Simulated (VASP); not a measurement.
TlCoF3 under changes of volume

One of the cells (15.117 Å³/atom); the others are scaled copies at fixed shape and fractional positions:

```
Tl Co F
1.0
     4.22814    0.00000    0.00000
     0.00000    4.22814    0.00000
     0.00000    0.00000    4.22814
Tl Co F
1 1 3
Direct
  0.00000 0.00000 0.00000
  0.50000 0.50000 0.50000
  0.50000 0.50000 0.00000
  0.50000 0.00000 0.50000
  0.00000 0.50000 0.50000
```

The cell comes from a database or a generator and needn't be the stable form of this composition.

* Program: VASP 6.6.1
* Functional: PBE
* Potentials or basis: VASP PAW PBE potentials, release 64 (Tl_d, Co, F)
* Cutoff: 520 eV
* k mesh: 6 × 6 × 6
* Occupations: fermi-dirac, width 0.05 eV
* Spin: collinear spin, ferromagnetic start
* Starting moments: [0.0, 2.0, 0.0, 0.0, 0.0] μB

```tsv
volume (Å³/atom)	energy over the lowest point (meV/atom)	pressure (GPa)
13.932	8.33	3.8
14.228	?	?
14.525	0.00	0.3
15.117	3.19	-2.4
15.414	8.28	-3.6
15.710	15.43	-4.6
```

**Question.** What does the run at 14.228 Å³/atom give?

**Answer.** Energy over the lowest point 2.58 meV/atom; pressure 2.0 GPa.

Worked out: A Birch-Murnaghan fit of order 3 (a polynomial in V^(-2/3)) to the other rows has its minimum at 14.64 Å³/atom with B0 = V·E''(V) = 73 GPa and B' = 4.8. It gives 2.56 meV/atom at 14.228 Å³/atom, against the run's 2.58, and -dE/dV = 2.2 GPa, against 2.0.

Energies are extrapolated to zero smearing.

Caveats: a cell with one magnetic atom can't hold antiferromagnetic order, which such compounds often take.

Timing: 6 timed runs behind this (PBE equation of state; inputs of 5 atoms) needed 47 to 58 s of wall time each (median 54 s), on one MPI rank of AMD EPYC 9R45 (Zen 5). Launch command: `mpirun -np 1 vasp_std > vasp.out`. The hosts were shared with other jobs, which can slow a run.
